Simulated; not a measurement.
# AlRh (Pm-3m): settings compared

The runs below take AlRh through relaxation of cell and atoms, with LDA, PBEsol.

Everything below comes from runs of the program. Logs are shortened: lines on timing, memory, paths and dates and some standing lists are left out, and cuts for length are marked.

### Step 1. The crystal as given

The structure is cubic, space group Pm-3m (No. 221). Conventional cell: a = 2.977 Å, b = 2.977 Å, c = 2.977 Å, α = 90.00°, β = 90.00°, γ = 90.00°. Rh (site symmetry m-3m) is surrounded by 8 Al at 2.58 Å. Around Al (site symmetry m-3m) lie 8 Rh at 2.58 Å.

The cell comes from a database or a generator and needn't be the stable form of this composition.

### Step 2. Relaxation of cell and atoms, LDA

input.yaml

```yaml
crystal:
  lattice:
    - [2.97732247, 0.0, 0.0]
    - [0.0, 2.97732247, 0.0]
    - [0.0, 0.0, 2.97732247]
  atoms:
    - { symbol: Rh, position: [0.5, 0.5, 0.5] }
    - { symbol: Al, position: [0.0, 0.0, 0.0] }
hamiltonian:
  xc: lda
  pseudopotentials: { kind: paw }
kpoints:
  mp_grid: { grid: [9, 9, 9] }
scf:
  occupations: { method: fermi_dirac, width: 0.05 }
output:
  forces: true
  stress: true
  eigenvalues: true
relax:
  f_tol: 0.01
  max_steps: 40
  cell: { stress_tol: 0.05 }
```

Potentials or basis: built-in PAW.

Launch:

```bash
dft run input.yaml --threads 2 --pin off --max-ram 5632MiB --backend cpu --events-out ev --progress --plain --runs-dir out
```

The program printed:

```text
Warning: RAYON_NUM_THREADS=2 ignored (pool sized by the plan → 2); use --threads N
Engine: dft, aarch64-unknown-linux-gnu
Pseudopotentials: kind: paw
Pseudopotential: Rh, paw, valence charge 17, recommended cutoff 420 eV (normal), Rh.paw
Pseudopotential: Al, paw, valence charge 3, recommended cutoff 420 eV (normal), Al.paw
Functional definition: SPW92
  exchange = slater_x
  correlation = pw_c
Crystal: 2 atoms, lattice volume = 26.392 Å³
Basis set: ecut = 420 eV, 485 PW (Γ)
Bands: 14, of which v1, the nominal top of the filled ones, is band 10 counted from 1 (9 counted from 0)
Symmetry: 48 space group operations
Space group: Pm-3m (ITA 221), of the structure as read, at distance tolerance 3.0e-5 Å
k-points: 35 of 729
Non-local potential: Rh, projectors of the file, l = 0: 3, l = 1: 2, l = 2: 2, l = 3: 1
Non-local potential: Al, projectors of the file, l = 0: 2, l = 1: 2, l = 2: 1
PAW form: soft (Blöchl's): semilocal exchange-correlation on the pseudo side does not see the compensation charge
PAW frozen core: Rh, regenerated for the run's functional, and the local potential with it (the file was generated under x = pbe(κ = 0.804, μ = 0.2195149727645171), c = pbe(β = 0.06672455060314922))
PAW frozen core: Al, regenerated for the run's functional, and the local potential with it (the file was generated under x = pbe(κ = 0.804, μ = 0.2195149727645171), c = pbe(β = 0.06672455060314922))
PAW one-centre angular grid: Rh, 590 points (default); XC on 64 Gauss nodes
PAW one-centre angular grid: Al, 110 points (default); XC on 64 Gauss nodes
Initial density: superposition of atomic densities (neutral atoms: chi_scale 0, normalization atom), corrected by the library's trained network
Initial wavefunctions: pseudopotential atomic-orbital guess
Functional: x = slater, c = lda
SCF iter   1: F=—  HF=-6793.746213 eV  |F-HF|=—  |Δ(HF+E_count)|=         —  Δρ=8.60e-3  dr2=1.65e-2  ethr=1.77e-3  ⟨swp⟩=5.0  Hψ=2476  notcnv=0
preconditioner: auto → none  [insulator: Δε(μ)=0.245 eV  Ē_g=9.289 eV  σ=0.050 eV  W_gap=0.78  n_scr=6 (ndim 8)  ℏωp=25.0 eV  f_vac=0.000  D(μ)=0.26/eV (n_scr^D=0)  ε∞_Penn≈8.3]
SCF iter   2: F=—  HF=-6793.743393 eV  |F-HF|=—  |Δ(HF+E_count)|=   2.82e-3  Δρ=2.99e-3  dr2=9.28e-4  ethr=8.25e-5  ⟨swp⟩=2.3  Hψ=923  notcnv=0  defer=1
SCF iter   3: F=—  HF=-6793.743156 eV  |F-HF|=—  |Δ(HF+E_count)|=   2.37e-4  Δρ=8.31e-4  dr2=5.52e-5  ethr=4.64e-6  ⟨swp⟩=1.2  Hψ=520  notcnv=0  defer=1
SCF iter   4: F=—  HF=-6793.743140 eV  |F-HF|=—  |Δ(HF+E_count)|=   1.60e-5  Δρ=4.88e-5  dr2=4.22e-7  ethr=2.76e-7  ⟨swp⟩=2.5  Hψ=692  notcnv=0  defer=1
iter 5 did not close the SCF: its close was put off for the readings that it lacked (scf_convergence_deferred on its scf_iter line)
SCF iter   5: F=-6793.743140 eV  HF=-6793.743140 eV  |F-HF|=2.30e-9  |Δ(HF+E_count)|=   5.62e-9  Δρ=9.03e-6  dr2=5.90e-9  ethr=2.11e-9  ⟨swp⟩=2.2  Hψ=743  notcnv=0  defer=1
SCF iter   6: F=-6793.743140 eV  HF=-6793.743140 eV  |F-HF|=1.09e-11  |Δ(HF+E_count)|=  8.49e-10  Δρ=9.12e-7  dr2=3.43e-11  ethr=2.95e-11  ⟨swp⟩=1.9  Hψ=1486  notcnv=0
SCF 1 converged in 6 iterations: F = -6793.743140 eV  dr2 = 3.43e-11
relax step   1: F+E_penalty+E_count = -6793.74313993 eV  Δ(F+E_penalty+E_count) = +0.000e0 eV  max|allowed force component| = 2.521e-29 eV/Å  Δτ_max = 0.0000 Å  P = -6.220 GPa  Ω = 26.392 Å³  (6 SCF iters, dr2 threshold 1.00e-7 eV, accepted)
Crystal: 2 atoms, lattice volume = 25.490 Å³
Initial density: handed on by an earlier stage of this run
Initial wavefunctions: those handed on with the density
iter 1 solved again at ethr=5.39e-5 eV; its pass at ethr=3.10e-3 eV (dr2=1.08e-2 eV) is discarded
SCF iter   1: F=—  HF=-6793.760509 eV  |F-HF|=—  |Δ(HF+E_count)|=         —  Δρ=5.30e-3  dr2=9.16e-3  ethr=5.39e-5  ⟨swp⟩=1.0  Hψ=3116  notcnv=0
preconditioner: auto → none  [insulator: Δε(μ)=0.260 eV  Ē_g=9.594 eV  σ=0.050 eV  W_gap=0.79  n_scr=6 (ndim 8)  ℏωp=25.5 eV  f_vac=0.000  D(μ)=0.24/eV (n_scr^D=0)  ε∞_Penn≈8.1]
SCF iter   2: F=—  HF=-6793.758497 eV  |F-HF|=—  |Δ(HF+E_count)|=   2.01e-3  Δρ=1.56e-3  dr2=6.46e-4  ethr=4.58e-5  ⟨swp⟩=2.0  Hψ=639  notcnv=0
SCF iter   3: F=—  HF=-6793.758281 eV  |F-HF|=—  |Δ(HF+E_count)|=   2.17e-4  Δρ=3.30e-4  dr2=2.76e-5  ethr=3.23e-6  ⟨swp⟩=1.5  Hψ=559  notcnv=0
SCF iter   4: F=—  HF=-6793.758276 eV  |F-HF|=—  |Δ(HF+E_count)|=   5.04e-6  Δρ=4.42e-5  dr2=1.02e-7  ethr=1.38e-7  ⟨swp⟩=2.3  Hψ=662  notcnv=0
iter 5 did not close the SCF: its close was put off for the readings that it lacked (scf_convergence_deferred on its scf_iter line)
SCF iter   5: F=-6793.758276 eV  HF=-6793.758276 eV  |F-HF|=1.21e-9  |Δ(HF+E_count)|=   7.17e-8  Δρ=2.36e-6  dr2=1.60e-9  ethr=5.09e-10  ⟨swp⟩=2.3  Hψ=761  notcnv=0
SCF iter   6: F=-6793.758276 eV  HF=-6793.758276 eV  |F-HF|=1.55e-11  |Δ(HF+E_count)|=  2.88e-10  Δρ=3.80e-7  dr2=2.99e-11  ethr=8.01e-12  ⟨swp⟩=1.2  Hψ=1359  notcnv=0
SCF 2 converged in 6 iterations: F = -6793.758276 eV  dr2 = 2.99e-11
relax step   2: F+E_penalty+E_count = -6793.75827567 eV  Δ(F+E_penalty+E_count) = -1.514e-2 eV  max|allowed force component| = 3.418e-29 eV/Å  Δτ_max = 0.0000 Å  P = +1.241 GPa  Ω = 25.490 Å³  energy of the carried Pulay correction = +4.348e-4 eV  (6 SCF iters, dr2 threshold 2.00e-7 eV, accepted)
Crystal: 2 atoms, lattice volume = 25.636 Å³
iter 1 solved again at ethr=1.21e-6 eV; its pass at ethr=3.10e-3 eV (dr2=2.43e-4 eV) is discarded
SCF iter   1: F=—  HF=-6793.758797 eV  |F-HF|=—  |Δ(HF+E_count)|=         —  Δρ=8.72e-4  dr2=2.50e-4  ethr=1.21e-6  ⟨swp⟩=2.8  Hψ=3036  notcnv=0
preconditioner: auto → none  [insulator: Δε(μ)=0.260 eV  Ē_g=9.573 eV  σ=0.050 eV  W_gap=0.80  n_scr=6 (ndim 8)  ℏωp=25.4 eV  f_vac=0.000  D(μ)=0.25/eV (n_scr^D=0)  ε∞_Penn≈8.0]
SCF iter   2: F=—  HF=-6793.758744 eV  |F-HF|=—  |Δ(HF+E_count)|=   5.34e-5  Δρ=2.57e-4  dr2=1.77e-5  ethr=1.21e-6  ⟨swp⟩=2.0  Hψ=629  notcnv=0
SCF iter   3: F=—  HF=-6793.758737 eV  |F-HF|=—  |Δ(HF+E_count)|=   7.06e-6  Δρ=5.55e-5  dr2=8.26e-7  ethr=8.83e-8  ⟨swp⟩=1.5  Hψ=564  notcnv=0
iter 4 did not close the SCF: its close was put off for the readings that it lacked (scf_convergence_deferred on its scf_iter line)
SCF iter   4: F=-6793.758736 eV  HF=-6793.758736 eV  |F-HF|=1.01e-9  |Δ(HF+E_count)|=   2.44e-7  Δρ=7.62e-6  dr2=2.99e-9  ethr=4.13e-9  ⟨swp⟩=2.3  Hψ=642  notcnv=0
iter 5 did not close the SCF: its close was put off for the readings that it lacked (scf_convergence_deferred on its scf_iter line)
SCF iter   5: F=-6793.758736 eV  HF=-6793.758736 eV  |F-HF|=3.46e-11  |Δ(HF+E_count)|=   1.95e-9  Δρ=4.79e-7  dr2=4.39e-11  ethr=1.49e-11  ⟨swp⟩=2.0  Hψ=692  notcnv=0
SCF iter   6: F=-6793.758736 eV  HF=-6793.758736 eV  |F-HF|=9.09e-13  |Δ(HF+E_count)|=  4.55e-12  Δρ=6.22e-8  dr2=6.14e-13  ethr=1.00e-12  ⟨swp⟩=1.0  Hψ=1127  notcnv=0
SCF 3 converged in 6 iterations: F = -6793.758736 eV  dr2 = 6.14e-13
relax step   3: F+E_penalty+E_count = -6793.75873650 eV  Δ(F+E_penalty+E_count) = -4.608e-4 eV  max|allowed force component| = 6.837e-30 eV/Å  Δτ_max = 0.0000 Å  P = -0.064 GPa  Ω = 25.636 Å³  energy of the carried Pulay correction = +3.635e-4 eV  (6 SCF iters, dr2 threshold 2.00e-7 eV, accepted)
Crystal: 2 atoms, lattice volume = 25.628 Å³
iter 1 solved again at ethr=3.03e-9 eV; its pass at ethr=3.10e-3 eV (dr2=6.07e-7 eV) is discarded
SCF iter   1: F=—  HF=-6793.758742 eV  |F-HF|=—  |Δ(HF+E_count)|=         —  Δρ=4.31e-5  dr2=6.10e-7  ethr=3.03e-9  ⟨swp⟩=2.8  Hψ=2997  notcnv=0
preconditioner: auto → none  [insulator: Δε(μ)=0.260 eV  Ē_g=9.571 eV  σ=0.050 eV  W_gap=0.80  n_scr=6 (ndim 8)  ℏωp=25.4 eV  f_vac=0.000  D(μ)=0.25/eV (n_scr^D=0)  ε∞_Penn≈8.0]
SCF iter   2: F=—  HF=-6793.758741 eV  |F-HF|=—  |Δ(HF+E_count)|=   1.34e-7  Δρ=1.27e-5  dr2=4.30e-8  ethr=3.03e-9  ⟨swp⟩=2.0  Hψ=635  notcnv=0
iter 3 did not close the SCF: its close was put off for the readings that it lacked (scf_convergence_deferred on its scf_iter line)
SCF iter   3: F=-6793.758741 eV  HF=-6793.758741 eV  |F-HF|=1.69e-9  |Δ(HF+E_count)|=   1.47e-8  Δρ=2.74e-6  dr2=2.01e-9  ethr=2.15e-10  ⟨swp⟩=1.4  Hψ=552  notcnv=0
iter 4 did not close the SCF: its close was put off for the readings that it lacked (scf_convergence_deferred on its scf_iter line)
SCF iter   4: F=-6793.758741 eV  HF=-6793.758741 eV  |F-HF|=3.64e-12  |Δ(HF+E_count)|=  6.06e-10  Δρ=3.76e-7  dr2=7.27e-12  ethr=1.01e-11  ⟨swp⟩=2.3  Hψ=646  notcnv=0
iter 5 did not close the SCF: its close was put off for the readings that it lacked (scf_convergence_deferred on its scf_iter line)
SCF iter   5: F=-6793.758741 eV  HF=-6793.758741 eV  |F-HF|=9.09e-13  |Δ(HF+E_count)|=  4.55e-12  Δρ=2.57e-8  dr2=1.28e-13  ethr=1.00e-12  ⟨swp⟩=1.0  Hψ=490  notcnv=0
iter 6 did not close the SCF: its close was put off for the readings that it lacked (scf_convergence_deferred on its scf_iter line)
SCF iter   6: F=-6793.758741 eV  HF=-6793.758741 eV  |F-HF|=0.00e0  |Δ(HF+E_count)|=  9.09e-13  Δρ=3.42e-9  dr2=1.10e-15  ethr=1.00e-12  ⟨swp⟩=1.0  Hψ=490  notcnv=0
SCF iter   7: F=-6793.758741 eV  HF=-6793.758741 eV  |F-HF|=0.00e0  |Δ(HF+E_count)|=    0.00e0  Δρ=5.91e-10  dr2=9.05e-17  ethr=1.00e-12  ⟨swp⟩=1.0  Hψ=1120  notcnv=0
SCF 4 converged in 7 iterations: F = -6793.758741 eV  dr2 = 9.05e-17
relax step   4: F+E_penalty+E_count = -6793.75874148 eV  Δ(F+E_penalty+E_count) = -4.987e-6 eV  max|allowed force component| = 2.054e-30 eV/Å  Δτ_max = 0.0000 Å  P = -0.001 GPa  Ω = 25.628 Å³  energy of the carried Pulay correction = +3.670e-4 eV  (7 SCF iters, dr2 threshold 1.03e-8 eV, accepted)
Initial wavefunctions: pseudopotential atomic-orbital guess (no wavefunctions were taken with the density)
iter 1 solved again at ethr=2.18e-8 eV; its pass at ethr=3.10e-3 eV (dr2=4.36e-6 eV) is discarded
SCF iter   1: F=—  HF=-6793.758423 eV  |F-HF|=—  |Δ(HF+E_count)|=         —  Δρ=4.37e-5  dr2=4.03e-8  ethr=2.18e-8  ⟨swp⟩=3.0  Hψ=3852  notcnv=0
SCF iter   2: F=—  HF=-6793.758426 eV  |F-HF|=—  |Δ(HF+E_count)|=   3.11e-6  Δρ=2.15e-5  dr2=9.07e-9  ethr=2.01e-10  ⟨swp⟩=2.2  Hψ=702  notcnv=0
SCF iter   3: F=—  HF=-6793.758426 eV  |F-HF|=—  |Δ(HF+E_count)|=   1.28e-8  Δρ=8.12e-7  dr2=5.74e-11  ethr=4.53e-11  ⟨swp⟩=2.0  Hψ=525  notcnv=0
iter 4 did not close the SCF: its close was put off for the readings that it lacked (scf_convergence_deferred on its scf_iter line)
SCF iter   4: F=-6793.758426 eV  HF=-6793.758426 eV  |F-HF|=8.19e-12  |Δ(HF+E_count)|=  5.46e-12  Δρ=1.89e-7  dr2=8.32e-12  ethr=1.00e-12  ⟨swp⟩=2.6  Hψ=735  notcnv=0
iter 5 did not close the SCF: its close was put off for the readings that it lacked (scf_convergence_deferred on its scf_iter line)
SCF iter   5: F=-6793.758426 eV  HF=-6793.758426 eV  |F-HF|=0.00e0  |Δ(HF+E_count)|=  2.73e-12  Δρ=3.91e-8  dr2=3.85e-13  ethr=1.00e-12  ⟨swp⟩=1.0  Hψ=490  notcnv=0
iter 6 did not close the SCF: its close was put off for the readings that it lacked (scf_convergence_deferred on its scf_iter line)
SCF iter   6: F=-6793.758426 eV  HF=-6793.758426 eV  |F-HF|=9.09e-13  |Δ(HF+E_count)|=  9.09e-13  Δρ=6.58e-9  dr2=1.01e-14  ethr=1.00e-12  ⟨swp⟩=1.0  Hψ=490  notcnv=0
iter 7 did not close the SCF: its close was put off for the readings that it lacked (scf_convergence_deferred on its scf_iter line)
SCF iter   7: F=-6793.758426 eV  HF=-6793.758426 eV  |F-HF|=1.82e-12  |Δ(HF+E_count)|=  9.09e-13  Δρ=7.32e-10  dr2=1.10e-16  ethr=1.00e-12  ⟨swp⟩=1.0  Hψ=490  notcnv=0
SCF iter   8: F=-6793.758426 eV  HF=-6793.758426 eV  |F-HF|=9.09e-13  |Δ(HF+E_count)|=    0.00e0  Δρ=1.01e-10  dr2=7.12e-19  ethr=1.00e-12  ⟨swp⟩=1.8  Hψ=1216  notcnv=0
SCF 5 converged in 8 iterations: F = -6793.758426 eV  dr2 = 7.12e-19
relax step   5: F+E_penalty+E_count = -6793.75842646 eV  Δ(F+E_penalty+E_count) = +3.150e-4 eV  max|allowed force component| = 1.047e-29 eV/Å  Δτ_max = 0.0000 Å  P = -0.014 GPa  Ω = 25.628 Å³  stress off target by 1.42e-2 GPa  SCF on the basis re-selected at this cell (its energy is not comparable with the rows above)  (8 SCF iters)
basis re-selected at this cell: Δ(F+E_penalty+E_count) = +3.150e-4 eV, ΔP = -0.014 GPa vs the last step (what re-selecting the basis moved, of the pressure what is left beyond the Pulay correction that the steps carried, after the strain that the cell walked since its last selection, with what the two solves' SCF thresholds leave and, on support functions, any second-order correction that the steps lacked; it is no measure of the basis error at this ecutwfc). This SCF's stress stands 1.42e-2 GPa from its target on what of the cell is left free (relax.cell.stress_tol is 5.00e-2 GPa) and its largest allowed force component is 1.05e-29 eV/Å (relax.f_tol is 1.00e-2 eV/Å): within both
SCF converged after 8 iterations
Free energy (F): -6793.758426 eV
Harris-Foulkes:  -6793.758426 eV  (|F-HF|=9.09e-13)
Internal energy: -6793.756192 eV  (E = F + TS)
E sigma→0 (E₀):  -6793.757309 eV
Entropy (-TS):   -0.002234 eV (-1.117 meV/atom)
Fermi energy:    17.378148 eV
--- Per-component energies (eV) ---
  E_band       = -139.660517
  E_kinetic    = 604.776404
  E_local      = -2144.982058  (includes V_loc(G=0)·N_el)
  E_nonlocal   = 371.495973
  E_hartree    = 810.289007
  E_xc         = -263.192459
  E_vxc        = -311.678285  (∫ρ·V_xc dr)
  E_paw        = -3908.315193  (= ΣΔE_a)
  E_vpaw       = -279.851335  (= ΣTr[D̂ρ^β])
  E_aug_tail   = 0.000770  (compensation charges beyond the density's cutoff)
  E_ewald      = -2264.506834
  E_core_change = 0.678199  (= ΣΔE_core)
  E_smearing   = -0.002234  (= −TS)
  E_closure    = 0.000000  (closes the sum)
  Σ components = -6793.758426   (vs F -6793.758426, Δ=0.00e0)
--- Forces (eV/Å), atoms counted from 1 ---
  atom   1  Rh     0.00000000    -0.00000000     0.00000000
  atom   2  Al     0.00000000     0.00000000    -0.00000000
  max |Σ_I F_I| component: 2.11e-29 eV/Å
--- Stress (GPa, compression-positive) ---
       -0.014199      -0.000000      -0.000000
       -0.000000      -0.014199      -0.000000
       -0.000000      -0.000000      -0.014199
  P = ⅓ Tr σ = -0.0142 GPa (-0.142 kbar)
--- Band table (eV; the first three rows and the last of 35) ---
  k-point 0: bands = ["-61.3305", "-29.2619", "-29.2619", "-29.2619", "6.3743", "12.2399", "12.2399", "15.6759", "15.6759", "15.6759", "22.5360", "22.5360", "22.5360", "27.1519"]
  k-point 1: bands = ["-61.3291", "-29.2817", "-29.2603", "-29.2603", "6.6134", "12.3151", "12.3236", "15.4396", "15.4396", "15.7014", "21.3662", "22.9625", "22.9625", "26.7308"]
  k-point 2: bands = ["-61.3255", "-29.3317", "-29.2562", "-29.2562", "7.3055", "12.4311", "12.5148", "14.9210", "14.9210", "15.7667", "19.4992", "24.0519", "24.0519", "25.7582"]
  k-point 34: bands = ["-61.2962", "-29.3888", "-29.3885", "-29.3885", "11.2428", "11.4462", "11.4462", "16.6302", "16.6302", "19.1141", "19.6350", "20.5086", "20.5086", "24.6353"]
--- Relaxed structure (4 steps of the walk, 4 accepted, 1 SCFs on fresh bases) ---
  F+E_penalty+E_count = -6793.75842646 eV   max|allowed force component| = 1.047e-29 eV/Å   (the final SCF, on the basis selected at the relaxed cell)
  cell:  # Å, volume = 25.6284 Å³
    - [2.948316503612365, -5.537048590113303e-34, -6.319457630020618e-35]
    - [-5.537048590113303e-34, 2.948316503612365, 0.0]
    - [-1.2739224111311402e-34, 0.0, 2.948316503612365]
  atoms:
    - { symbol: Rh, position: [0.5, 0.5, 0.5] }
    - { symbol: Al, position: [9.805359782464888e-48, -6.738191934647214e-37, -1.3476383869257658e-36] }
```

It took 2.2 s on 2 threads of Arm Neoverse V2, shared host; peak memory 0.28 GiB.

What came out:

| Property | Result |
| --- | --- |
| Free energy | -6793.7584 eV |
| Relaxed volume | 12.81 Å³/atom |
| Relaxed cell | a = 2.948 Å, b = 2.948 Å, c = 2.948 Å, α = 90.00°, β = 90.00°, γ = 90.00° |
| Space group after relaxing (to 0.05 Å) | Pm-3m (No. 221) |
| Energy gained by relaxing | 7.6 meV/atom |
| Ionic steps | 5 |
| Pressure after relaxing | 0.0 GPa |
| Band gap on the k mesh | none (metal or under the smearing width) |

Step by step:
| step | energy change (eV) | largest force (eV/Å) | volume (Å³) |
| --- | --- | --- | --- |
| 1 | 0.0000 | 0.0000 | 26.39 |
| 2 | -0.0151 | 0.0000 | 25.49 |
| 3 | -0.0156 | 0.0000 | 25.64 |
| 4 | -0.0156 | 0.0000 | 25.63 |
| 5 | -0.0153 | 0.0000 | 25.63 |

Final structure:
```cif
data_structure
_symmetry_space_group_name_H-M 'P 1'
_symmetry_Int_Tables_number 1
_cell_length_a 2.9483
_cell_length_b 2.9483
_cell_length_c 2.9483
_cell_angle_alpha 90.000
_cell_angle_beta 90.000
_cell_angle_gamma 90.000
_cell_volume 25.63
loop_
_atom_site_label
_atom_site_type_symbol
_atom_site_fract_x
_atom_site_fract_y
_atom_site_fract_z
_atom_site_occupancy
Rh1 Rh 0.50000 0.50000 0.50000 1
Al1 Al 0.00000 0.00000 0.00000 1
```

Caveat: the plane-wave basis is chosen anew once the cell has moved, so the energies of steps on either side of that aren't comparable; the PAW data sets come from PBE, with cores solved anew for the run's functional, which leaves a small shift of forces and pressure.

### Step 3. Relaxation of cell and atoms, PBEsol

input.yaml, as its differences from that of step 2:

```diff
@@ -9,3 +9,3 @@
 hamiltonian:
-  xc: lda
+  xc: pbesol
   pseudopotentials: { kind: paw }
```

Potentials or basis: built-in PAW.

Launch:

```bash
dft run input.yaml --threads 2 --pin off --max-ram 5632MiB --backend cpu --events-out ev --progress --plain --runs-dir out
```

Wall time 2 s (2 threads of Arm Neoverse V2, shared host); peak memory 0.28 GiB.

Results (log left out):

| Property | Result |
| --- | --- |
| Free energy | -6865.4771 eV |
| Relaxed volume | 13.12 Å³/atom |
| Relaxed cell | a = 2.972 Å, b = 2.972 Å, c = 2.972 Å, α = 90.00°, β = 90.00°, γ = 90.00° |
| Space group after relaxing (to 0.05 Å) | Pm-3m (No. 221) |
| Energy gained by relaxing | 0.3 meV/atom |
| Ionic steps | 4 |
| Pressure after relaxing | 0.0 GPa |
| Band gap on the k mesh | none (metal or under the smearing width) |

Step by step:
| step | energy change (eV) | largest force (eV/Å) | volume (Å³) |
| --- | --- | --- | --- |
| 1 | 0.0000 | 0.0000 | 26.39 |
| 2 | -0.0007 | 0.0000 | 26.21 |
| 3 | -0.0007 | 0.0000 | 26.24 |
| 4 | -0.0006 | 0.0000 | 26.24 |

Final structure:
```xyz
2
Lattice="2.9716 0.0000 0.0000 0.0000 2.9716 0.0000 0.0000 0.0000 2.9716" Properties=species:S:1:pos:R:3 pbc="T T T"
Rh    1.4858    1.4858    1.4858
Al    0.0000    0.0000    0.0000
```

Levels at points of the mesh, in eV from the Fermi level:
| k point | band 8 | band 9 | band 10 | band 11 | band 12 | band 13 |
| --- | --- | --- | --- | --- | --- | --- |
| (0.00, 0.00, 0.00) | -1.65 | -1.65 | -1.65 | 5.12 | 5.12 | 5.12 |

Caveat: the plane-wave basis is chosen anew once the cell has moved, so the energies of steps on either side of that aren't comparable; the PAW data sets come from PBE, with cores solved anew for the run's functional, which leaves a small shift of forces and pressure.
